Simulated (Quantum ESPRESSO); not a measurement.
# Cu (Fm-3m) in Quantum ESPRESSO: notebook, part 3 of 4

Quantum ESPRESSO 7.5. Earlier steps stand in the parts before.

## Step 4: Phonons and electron-phonon coupling, LDA

pw.in

```
&CONTROL
  calculation = 'scf'
  prefix = 'pwscf'
  outdir = './tmp'
  pseudo_dir = './pseudo'
  tprnfor = .true.
  tstress = .true.
  disk_io = 'low'
/
&SYSTEM
  ibrav = 0
  nat = 1
  ntyp = 1
  ecutwfc = 56
  ecutrho = 448
  nbnd = 16
  occupations = 'smearing'
  smearing = 'mp'
  degauss = 0.01999163
/
&ELECTRONS
  conv_thr = 2d-10
  electron_maxstep = 120
  mixing_beta = 0.5
/
ATOMIC_SPECIES
Cu    63.5460 cu_lda_v1.2.uspp.F.UPF
CELL_PARAMETERS angstrom
   0.0000000000    1.8075000000    1.8075000000
   1.8075000000    0.0000000000    1.8075000000
   1.8075000000    1.8075000000    0.0000000000
ATOMIC_POSITIONS crystal
Cu     0.0000000000    0.0000000000    0.0000000000
K_POINTS automatic
12 12 12 0 0 0
```

relax.in

```
&CONTROL
  calculation = 'vc-relax'
  prefix = 'pwscf'
  outdir = './tmp'
  pseudo_dir = './pseudo'
  tprnfor = .true.
  tstress = .true.
  disk_io = 'low'
  nstep = 40
  forc_conv_thr = 0.0001
  etot_conv_thr = 1d-06
/
&SYSTEM
  ibrav = 0
  nat = 1
  ntyp = 1
  ecutwfc = 56
  ecutrho = 448
  nbnd = 16
  occupations = 'smearing'
  smearing = 'mp'
  degauss = 0.01999163
/
&ELECTRONS
  conv_thr = 2d-10
  electron_maxstep = 120
  mixing_beta = 0.5
/
&IONS
  ion_dynamics = 'bfgs'
/
&CELL
  cell_dynamics = 'bfgs'
  press = 0
  press_conv_thr = 0.2
/
ATOMIC_SPECIES
Cu    63.5460 cu_lda_v1.2.uspp.F.UPF
CELL_PARAMETERS angstrom
   0.0000000000    1.8075000000    1.8075000000
   1.8075000000    0.0000000000    1.8075000000
   1.8075000000    1.8075000000    0.0000000000
ATOMIC_POSITIONS crystal
Cu     0.0000000000    0.0000000000    0.0000000000
K_POINTS automatic
12 12 12 0 0 0
```

scf2.in

```
&CONTROL
  calculation = 'scf'
  prefix = 'pwscf'
  outdir = './tmp'
  pseudo_dir = './pseudo'
  tprnfor = .true.
  tstress = .true.
  disk_io = 'low'
/
&SYSTEM
  ibrav = 0
  nat = 1
  ntyp = 1
  ecutwfc = 56
  ecutrho = 448
  nbnd = 16
  occupations = 'smearing'
  smearing = 'mp'
  degauss = 0.01999163
/
&ELECTRONS
  conv_thr = 1d-13
  electron_maxstep = 120
  mixing_beta = 0.5
  startingpot = 'file'
  startingwfc = 'file'
/
ATOMIC_SPECIES
Cu    63.5460 cu_lda_v1.2.uspp.F.UPF
CELL_PARAMETERS angstrom
   0.0000000000    1.7607834729    1.7607834729
   1.7607834729    0.0000000000    1.7607834729
   1.7607834729    1.7607834729    0.0000000000
ATOMIC_POSITIONS crystal
Cu     0.0000000000    0.0000000000    0.0000000000
K_POINTS automatic
12 12 12 0 0 0
```

dense.in

```
&CONTROL
  calculation = 'scf'
  prefix = 'pwscf'
  outdir = './tmp'
  pseudo_dir = './pseudo'
  tprnfor = .true.
  tstress = .true.
  disk_io = 'low'
/
&SYSTEM
  ibrav = 0
  nat = 1
  ntyp = 1
  ecutwfc = 56
  ecutrho = 448
  nbnd = 16
  occupations = 'smearing'
  smearing = 'mp'
  degauss = 0.01999163
  la2F = .true.
/
&ELECTRONS
  conv_thr = 1d-12
  electron_maxstep = 120
  mixing_beta = 0.5
  startingpot = 'file'
/
ATOMIC_SPECIES
Cu    63.5460 cu_lda_v1.2.uspp.F.UPF
CELL_PARAMETERS angstrom
   0.0000000000    1.7607834729    1.7607834729
   1.7607834729    0.0000000000    1.7607834729
   1.7607834729    1.7607834729    0.0000000000
ATOMIC_POSITIONS crystal
Cu     0.0000000000    0.0000000000    0.0000000000
K_POINTS automatic
36 36 36 0 0 0
```

scf3.in

```
&CONTROL
  calculation = 'scf'
  prefix = 'pwscf'
  outdir = './tmp'
  pseudo_dir = './pseudo'
  tprnfor = .true.
  tstress = .true.
  disk_io = 'low'
/
&SYSTEM
  ibrav = 0
  nat = 1
  ntyp = 1
  ecutwfc = 56
  ecutrho = 448
  nbnd = 16
  occupations = 'smearing'
  smearing = 'mp'
  degauss = 0.01999163
/
&ELECTRONS
  conv_thr = 1d-12
  electron_maxstep = 120
  mixing_beta = 0.5
  startingpot = 'file'
/
ATOMIC_SPECIES
Cu    63.5460 cu_lda_v1.2.uspp.F.UPF
CELL_PARAMETERS angstrom
   0.0000000000    1.7607834729    1.7607834729
   1.7607834729    0.0000000000    1.7607834729
   1.7607834729    1.7607834729    0.0000000000
ATOMIC_POSITIONS crystal
Cu     0.0000000000    0.0000000000    0.0000000000
K_POINTS automatic
12 12 12 0 0 0
```

ph.in

```
phonon_bands of Cu
&INPUTPH
  prefix = 'pwscf'
  outdir = './tmp'
  tr2_ph = 1d-18
  fildyn = 'dyn'
  niter_ph = 90
  alpha_mix(1) = 0.4
  ldisp = .true.
  nq1 = 4
  nq2 = 4
  nq3 = 4
  electron_phonon = 'interpolated'
  el_ph_sigma = 0.005
  el_ph_nsigma = 10
  fildvscf = 'dvscf'
/
```

q2r.in

```
&INPUT
  fildyn = 'dyn'
  zasr = 'crystal'
  flfrc = 'fc'
  la2F = .true.
/
```

matdyn.in

```
&INPUT
  asr = 'crystal'
  flfrc = 'fc'
  flfrq = 'freq'
  q_in_cryst_coord = .true.
  flvec = ' '
/
80
 0.0000000000  0.0000000000  0.0000000000
 0.0454545455  0.0000000000  0.0454545455
 0.0909090909  0.0000000000  0.0909090909
 0.1363636364  0.0000000000  0.1363636364
 0.1818181818  0.0000000000  0.1818181818
 0.2272727273  0.0000000000  0.2272727273
 0.2727272727  0.0000000000  0.2727272727
 0.3181818182  0.0000000000  0.3181818182
 0.3636363636  0.0000000000  0.3636363636
 0.4090909091  0.0000000000  0.4090909091
 0.4545454545  0.0000000000  0.4545454545
 0.5000000000  0.0000000000  0.5000000000
 0.5000000000  0.0500000000  0.5500000000
 0.5000000000  0.1000000000  0.6000000000
 0.5000000000  0.1500000000  0.6500000000
 0.5000000000  0.2000000000  0.7000000000
 0.5000000000  0.2500000000  0.7500000000
 0.4687500000  0.2812500000  0.7500000000
 0.4375000000  0.3125000000  0.7500000000
 0.4062500000  0.3437500000  0.7500000000
 0.3750000000  0.3750000000  0.7500000000
 0.3461538462  0.3461538462  0.6923076923
 0.3173076923  0.3173076923  0.6346153846
 0.2884615385  0.2884615385  0.5769230769
 0.2596153846  0.2596153846  0.5192307692
 0.2307692308  0.2307692308  0.4615384615
 0.2019230769  0.2019230769  0.4038461538
 0.1730769231  0.1730769231  0.3461538462
 0.1442307692  0.1442307692  0.2884615385
 0.1153846154  0.1153846154  0.2307692308
 0.0865384615  0.0865384615  0.1730769231
 0.0576923077  0.0576923077  0.1153846154
 0.0288461538  0.0288461538  0.0576923077
 0.0000000000  0.0000000000  0.0000000000
 0.0454545455  0.0454545455  0.0454545455
 0.0909090909  0.0909090909  0.0909090909
 0.1363636364  0.1363636364  0.1363636364
 0.1818181818  0.1818181818  0.1818181818
 0.2272727273  0.2272727273  0.2272727273
 0.2727272727  0.2727272727  0.2727272727
 0.3181818182  0.3181818182  0.3181818182
 0.3636363636  0.3636363636  0.3636363636
 0.4090909091  0.4090909091  0.4090909091
 0.4545454545  0.4545454545  0.4545454545
 0.5000000000  0.5000000000  0.5000000000
 0.5178571429  0.4642857143  0.5178571429
 0.5357142857  0.4285714286  0.5357142857
 0.5535714286  0.3928571429  0.5535714286
 0.5714285714  0.3571428571  0.5714285714
 0.5892857143  0.3214285714  0.5892857143
 0.6071428571  0.2857142857  0.6071428571
 0.6250000000  0.2500000000  0.6250000000
 0.5937500000  0.2500000000  0.6562500000
 0.5625000000  0.2500000000  0.6875000000
 0.5312500000  0.2500000000  0.7187500000
 0.5000000000  0.2500000000  0.7500000000
 0.5000000000  0.2750000000  0.7250000000
 0.5000000000  0.3000000000  0.7000000000
 0.5000000000  0.3250000000  0.6750000000
 0.5000000000  0.3500000000  0.6500000000
 0.5000000000  0.3750000000  0.6250000000
 0.5000000000  0.4000000000  0.6000000000
 0.5000000000  0.4250000000  0.5750000000
 0.5000000000  0.4500000000  0.5500000000
 0.5000000000  0.4750000000  0.5250000000
 0.5000000000  0.5000000000  0.5000000000
 0.4861111111  0.4861111111  0.5277777778
 0.4722222222  0.4722222222  0.5555555556
 0.4583333333  0.4583333333  0.5833333333
 0.4444444444  0.4444444444  0.6111111111
 0.4305555556  0.4305555556  0.6388888889
 0.4166666667  0.4166666667  0.6666666667
 0.4027777778  0.4027777778  0.6944444444
 0.3888888889  0.3888888889  0.7222222222
 0.3750000000  0.3750000000  0.7500000000
 0.6250000000  0.2500000000  0.6250000000
 0.5937500000  0.1875000000  0.5937500000
 0.5625000000  0.1250000000  0.5625000000
 0.5312500000  0.0625000000  0.5312500000
 0.5000000000  0.0000000000  0.5000000000
```

matdyn_dos.in

```
&INPUT
  asr = 'crystal'
  flfrc = 'fc'
  dos = .true.
  fldos = 'phdos'
  nk1 = 18
  nk2 = 18
  nk3 = 18
  deltaE = 1
  flvec = ' '
  flfrq = ' '
/
```

matdyn_a2f.in

```
&INPUT
  asr = 'crystal'
  flfrc = 'fc'
  la2F = .true.
  dos = .true.
  fldos = 'dos2'
  nk1 = 14
  nk2 = 14
  nk3 = 14
  ndos = 60
  el_ph_nsigma = 10
  flfrq = 'dosfreq2'
  flvec = ' '
/
```

matdyn_mesh.in

```
&INPUT
  asr = 'crystal'
  flfrc = 'fc'
  flfrq = 'mesh'
  q_in_cryst_coord = .true.
  flvec = ' '
/
1000
 0.05000000  0.05000000  0.05000000
 0.05000000  0.05000000  0.15000000
 0.05000000  0.05000000  0.25000000
[... 997 further points of the even 10 x 10 x 10 mesh, shifted by half a step ...]
```

Potentials or basis: GBRV 1.5 LDA.

On the command line:

```bash
$ OMP_NUM_THREADS=1 mpirun -n 4 pw.x -nk 4 -in pw.in > pw.out
$ OMP_NUM_THREADS=1 mpirun -n 4 pw.x -nk 4 -in relax.in > relax.out
$ OMP_NUM_THREADS=1 mpirun -n 4 pw.x -nk 4 -in scf2.in > scf2.out
$ OMP_NUM_THREADS=1 mpirun -n 4 pw.x -nk 4 -in dense.in > dense.out
$ OMP_NUM_THREADS=1 mpirun -n 4 pw.x -nk 4 -in scf3.in > scf3.out
$ OMP_NUM_THREADS=1 mpirun -n 4 ph.x -nk 4 -in ph.in > ph.out
$ OMP_NUM_THREADS=1 mpirun -n 1 q2r.x -in q2r.in > q2r.out
$ OMP_NUM_THREADS=1 mpirun -n 1 matdyn.x -in matdyn.in > matdyn.out
$ OMP_NUM_THREADS=1 mpirun -n 1 matdyn.x -in matdyn_dos.in > matdyn_dos.out
$ OMP_NUM_THREADS=1 mpirun -n 1 matdyn.x -in matdyn_a2f.in > matdyn_a2f.out
$ OMP_NUM_THREADS=1 mpirun -n 1 matdyn.x -in matdyn_mesh.in > matdyn_mesh.out
```

pw.out:

```text
This program is part of the open-source Quantum ESPRESSO suite
     for quantum simulation of materials; please cite
[... 6 lines left out ...]
     using ibrav=0 with symmetry is DISCOURAGED, use correct ibrav instead

     K-points division:     npool     =       4
     Subspace diagonalization in iterative solution of the eigenvalue problem:
     a serial algorithm will be used

     G-vector sticks info
     --------------------
     sticks:   dense  smooth     PW     G-vecs:    dense   smooth      PW
     Sum         721     361    121                12675     4573     893

     Using Slab Decomposition

     bravais-lattice index     =            0
     lattice parameter (alat)  =       4.8305  a.u.
     unit-cell volume          =      79.7006 (a.u.)^3
     number of atoms/cell      =            1
     number of atomic types    =            1
     number of electrons       =        19.00
     number of Kohn-Sham states=           16
     kinetic-energy cutoff     =      56.0000  Ry
     charge density cutoff     =     448.0000  Ry
     scf convergence threshold =      2.0E-10
     mixing beta               =       0.5000
     number of iterations used =            8  plain     mixing
     Exchange-correlation= SLA  PZ   NOGX NOGC
                           (   1   1   0   0   0   0   0)

     celldm(1)=   4.830501  celldm(2)=   0.000000  celldm(3)=   0.000000
     celldm(4)=   0.000000  celldm(5)=   0.000000  celldm(6)=   0.000000

     crystal axes: (cart. coord. in units of alat)
               a(1) = (   0.000000   0.707107   0.707107 )
[... 112 lines left out ...]

     Initial potential from superposition of free atoms

     starting charge      18.0000, renormalised to      19.0000
     Starting wfcs are   13 randomized atomic wfcs +    3 random wfcs

     Self-consistent Calculation

     iteration #  1     ecut=    56.00 Ry     beta= 0.50
     Davidson diagonalization with overlap
     ethr =  1.00E-02,  avg # of iterations =  6.0

     total energy              =    -400.82555599 Ry
     estimated scf accuracy    <       5.39676050 Ry
[... 127 lines left out ...]
     iteration # 20     ecut=    56.00 Ry     beta= 0.50
     Davidson diagonalization with overlap
     ethr =  4.75E-10,  avg # of iterations =  2.0

     End of self-consistent calculation

          k = 0.0000 0.0000 0.0000 (   537 PWs)   bands (ev):

   -96.0736 -53.8479 -53.8479 -53.8479   6.2044  12.5979  12.5979  12.5979
    13.4389  13.4389  38.3228  40.7414  40.7414  40.7414  43.3401  43.3401
[... 308 lines left out ...]
   -96.0544 -53.9339 -53.9138 -53.8843  11.3616  11.5999  12.7189  13.5342
    14.0318  20.1556  21.5050  23.4895  28.7912  37.0880  44.5749  49.2751

          k =-0.7071 0.1179-0.0000 (   564 PWs)   bands (ev):

   -96.0541 -53.9493 -53.8948 -53.8907  10.8819  11.2833  13.6486  13.8853
    14.1689  17.8826  22.8643  26.9044  27.3994  35.4478  37.7563  54.4859

          k =-0.2357-0.4714 0.7071 (   566 PWs)   bands (ev):
[... 36 lines left out ...]
   -96.0541 -53.9221 -53.9221 -53.8911  11.4782  12.0834  12.0834  13.3946
    14.1696  21.8070  21.8070  24.0156  24.2549  43.8651  43.8651  44.9671

     the Fermi energy is    15.5534 ev

!    total energy              =    -403.54766635 Ry
     estimated scf accuracy    <          1.3E-10 Ry
     smearing contrib. (-TS)   =      -0.00005444 Ry
     internal energy E=F+TS    =    -403.54761191 Ry

     The total energy is F=E-TS. E is the sum of the following terms:
     one-electron contribution =    -268.30816521 Ry
     hartree contribution      =     145.27608416 Ry
     xc contribution           =     -38.23065301 Ry
     ewald contribution        =    -242.28487785 Ry

     convergence has been achieved in  20 iterations

     Forces acting on atoms (cartesian axes, Ry/au):

     atom    1 type  1   force =     0.00000000    0.00000000    0.00000000

     Total force =     0.000000     Total SCF correction =     0.000000

     Computing stress (Cartesian axis) and pressure

          total   stress  (Ry/bohr**3)                   (kbar)     P=     -124.97
  -0.00084956   0.00000000   0.00000000         -124.97        0.00        0.00
   0.00000000  -0.00084956   0.00000000            0.00     -124.97        0.00
   0.00000000   0.00000000  -0.00084956            0.00        0.00     -124.97

=------------------------------------------------------------------------------=
   JOB DONE.
=------------------------------------------------------------------------------=
```

Wall time 19 min (4 MPI ranks of Arm Neoverse V2, shared host); peak memory 0.36 GiB.

What came out:

```
Free energy                            : -5490.5815 eV
Relaxed volume                         : 10.92 Å³/atom
Relaxed cell                           : a = 2.490 Å, b = 2.490 Å, c = 2.490 Å, α = 60.00°, β = 60.00°, γ = 60.00°
Space group after relaxing (to 0.05 Å) : Fm-3m (No. 225)
Pressure after relaxing                : -0.4 GPa
Band gap on the k mesh                 : none (metal or under the smearing width)
Highest phonon frequency               : 277 cm⁻¹
Zero-point energy                      : 0.034 eV/atom
```

The path:
```
step  energy change (eV)  largest force (eV/Å)  pressure (GPa)  volume (Å³)
   1              0.0000                0.0000          -12.50        11.81
   2             -0.0364                0.0000           -2.69        11.07
   3             -0.0375                0.0000            0.53        10.89
   4             -0.0376                0.0000            0.00        10.92
   5             -0.0376                0.0000            0.00        10.92
```

Final structure:
```xyz
1
Lattice="0.0000 1.7608 1.7608 1.7608 0.0000 1.7608 1.7608 1.7608 0.0000" Properties=species:S:1:pos:R:3 pbc="T T T"
Cu    0.0000    0.0000    0.0000
```

Levels at points of the mesh, in eV from the Fermi level:
```csv
k point,band 7,band 8,band 9,band 10,band 11,band 12,band 13,band 14
"(0.00, 0.00, 0.00)",-3.24,-3.24,-2.29,-2.29,23.37,26.42,26.42,26.42
"(0.00, 0.00, -0.50)",-3.28,-1.63,-1.63,-1.22,4.19,21.83,23.16,23.16
"(0.00, -0.50, -0.50)",-1.65,-1.46,-1.46,1.41,7.74,13.61,13.61,18.62
```

Phonon frequencies in cm⁻¹ (negative: imaginary):
| q point | frequencies |
| --- | --- |
| (0.000, 0.000, 0.000) | 0 0 0 |
| (0.318, 0.000, 0.318) | 157 157 235 |
| (0.500, 0.150, 0.650) | 184 203 254 |
| (0.346, 0.346, 0.692) | 159 226 236 |
| (0.144, 0.144, 0.288) | 75 116 183 |
| (0.091, 0.091, 0.091) | 34 34 82 |
| (0.409, 0.409, 0.409) | 121 121 267 |
| (0.589, 0.321, 0.589) | 154 204 249 |
| (0.500, 0.275, 0.725) | 182 228 232 |
| (0.500, 0.450, 0.550) | 131 140 273 |
| (0.431, 0.431, 0.639) | 145 183 258 |
| (0.562, 0.125, 0.562) | 180 194 264 |

Phonon frequencies at the corners of the path (cm⁻¹, interpolated; i marks imaginary ones):
| point | frequencies |
| --- | --- |
| Γ | 0 0 0 |
| X | 185 185 270 |
| W | 185 230 230 |
| K | 167 216 247 |
| L | 127 127 277 |
| U | 167 216 247 |

Phonon states per cell in windows of 20 cm⁻¹ (negative: imaginary):
```csv
from (cm⁻¹),total
0,0.00
20,0.01
40,0.02
60,0.05
80,0.09
100,0.17
120,0.36
140,0.43
160,0.45
180,0.31
200,0.24
220,0.18
240,0.56
260,0.12
```

Harmonic thermodynamics per atom at this volume (zero-point energy 33.6 meV, Debye temperature from the second moment 350 K):
| T (K) | free energy (meV) | entropy (k_B) | heat capacity Cv (k_B) |
| --- | --- | --- | --- |
| 50 | 33.4 | 0.22 | 0.62 |
| 100 | 30.8 | 1.04 | 1.77 |
| 200 | 14.8 | 2.58 | 2.59 |
| 298.15 | -11.9 | 3.67 | 2.80 |
| 500 | -89.6 | 5.15 | 2.93 |
| 800 | -242.1 | 6.54 | 2.97 |

Electron-phonon coupling by broadening of the double delta (levels on a 36 × 36 × 36 mesh):
| broadening (eV) | λ | N(E_F) (states/eV a spin and cell) | ω_log (K) | Tc, μ* 0.10 (K) | Tc, μ* 0.13 (K) |
| --- | --- | --- | --- | --- | --- |
| 0.07 | 0.12 | 0.120 | 218 | 0.0 | 0.0 |
| 0.14 | 0.13 | 0.134 | 217 | 0.0 | 0.0 |
| 0.20 | 0.14 | 0.141 | 225 | 0.0 | 0.0 |
| 0.27 | 0.13 | 0.144 | 228 | 0.0 | 0.0 |
| 0.34 | 0.13 | 0.145 | 229 | 0.0 | 0.0 |
| 0.41 | 0.13 | 0.145 | 228 | 0.0 | 0.0 |
| 0.48 | 0.13 | 0.145 | 227 | 0.0 | 0.0 |
| 0.54 | 0.13 | 0.145 | 227 | 0.0 | 0.0 |
| 0.61 | 0.13 | 0.146 | 226 | 0.0 | 0.0 |
| 0.68 | 0.13 | 0.147 | 226 | 0.0 | 0.0 |

The same from a weighted sum over the computed q points, without interpolation:
```csv
broadening (eV),λ,ω_log (K),"Tc, μ* 0.10 (K)","Tc, μ* 0.13 (K)"
0.07,0.12,219,0.0,0.0
0.14,0.13,220,0.0,0.0
0.20,0.14,226,0.0,0.0
0.27,0.14,228,0.0,0.0
0.34,0.13,229,0.0,0.0
0.41,0.13,228,0.0,0.0
0.48,0.13,228,0.0,0.0
0.54,0.13,227,0.0,0.0
0.61,0.13,227,0.0,0.0
0.68,0.13,226,0.0,0.0
```

Eliashberg function at a broadening of 0.27 eV:
| cm⁻¹ | α²F |
| --- | --- |
| 7 | 0.000 |
| 21 | 0.000 |
| 35 | 0.001 |
| 49 | 0.002 |
| 63 | 0.004 |
| 77 | 0.006 |
| 91 | 0.008 |
| 106 | 0.014 |
| 120 | 0.031 |
| 134 | 0.078 |
| 148 | 0.104 |
| 162 | 0.121 |
| 176 | 0.123 |
| 190 | 0.061 |
| 204 | 0.052 |
| 218 | 0.038 |
| 232 | 0.022 |
| 246 | 0.088 |
| 260 | 0.036 |
| 274 | 0.002 |

Coupling and linewidth of each mode at the computed q points (broadening 0.27 eV):
| q | cm⁻¹ | λ of the modes | linewidths (GHz) |
| --- | --- | --- | --- |
| (0.00, 0.00, 0.25) | 87 87 201 | 0.07 0.07 0.02 | 1 1 2 |
| (0.00, 0.00, -0.50) | 127 127 277 | 0.04 0.04 0.02 | 1 1 2 |
| (0.00, 0.25, 0.25) | 134 134 202 | 0.04 0.04 0.04 | 1 1 3 |
| (0.00, 0.25, -0.50) | 155 184 253 | 0.11 0.04 0.02 | 4 2 2 |
| (0.00, 0.25, -0.25) | 126 187 238 | 0.02 0.03 0.04 | 1 2 4 |
| (0.00, -0.50, -0.50) | 185 185 270 | 0.06 0.06 0.02 | 3 3 2 |
| (0.25, -0.50, -0.25) | 185 230 230 | 0.06 0.03 0.03 | 3 2 2 |

Caveat: the mesh is thin for the phonons of a metal; λ from interpolated matrix elements is rough: modes that symmetry makes equal can differ by tens of percent.

(Part 3 of 4 ends here.)
